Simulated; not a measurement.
EuS:

```
Eu S
1.0
     0.00000    2.97850    2.97850
     2.97850    0.00000    2.97850
     2.97850    2.97850    0.00000
Eu S
1 1
Direct
  0.00000 0.00000 0.00000
  0.50000 0.50000 0.50000
```

| Item | Value |
| --- | --- |
| Program | unnamed code |
| Task | relaxation of cell and atoms |
| Functional | BLYP |
| Dispersion | D3(BJ) |
| Potentials or basis | built-in PAW |
| Cutoff | 420 eV (not typed: the program's choice for these potentials) |
| k mesh | 8 × 8 × 8 |
| Occupations | fermi-dirac, width 0.05 eV |
| Spin | collinear spin, ferromagnetic start |
| Starting moments | [7.0, 0.0] μB |

At the start: volume 26.42 Å³/atom.

Where does the relaxation end?

It ends after 5 steps and the volume is 24.19 Å³/atom (-8.5 %); space group Fm-3m (No. 225, to 0.05 Å); moment 6.94 μB per cell.

The path:
```csv
step,energy change (eV),largest force (eV/Å),volume (Å³)
1,0.0000,0.0000,52.85
2,-0.0586,0.0000,47.07
3,-0.0641,0.0000,48.57
4,-0.0643,0.0000,48.38
5,-0.0625,0.0000,48.38
```

Final structure:
```
Eu S
1.0
     0.00000    2.89212    2.89212
     2.89212    0.00000    2.89212
     2.89212    2.89212    0.00000
Eu S
1 1
Cartesian
  0.0000 0.0000 0.0000
  2.8921 2.8921 2.8921
```

Caveat: the plane-wave basis is chosen anew once the cell has moved, so the energies of steps on either side of that aren't comparable; a cell with one magnetic atom can't hold antiferromagnetic order, which such compounds often take; without U or exact exchange the f levels are misplaced, which can close gaps and shift moments and volumes; the PAW data sets come from PBE, with cores solved anew for the run's functional, which leaves a small shift of forces and pressure.

The BLYP+D3(BJ) cell relaxation behind this (2 atoms in its input) needed 10 s of wall time on 2 threads of Arm Neoverse V1, with a peak memory of 0.37 GiB. The command was `dft run input.yaml --threads 2 --pin off --max-ram 5632MiB --backend cpu --events-out ev --progress --plain --runs-dir out`. The host was shared, and the program was a development build.
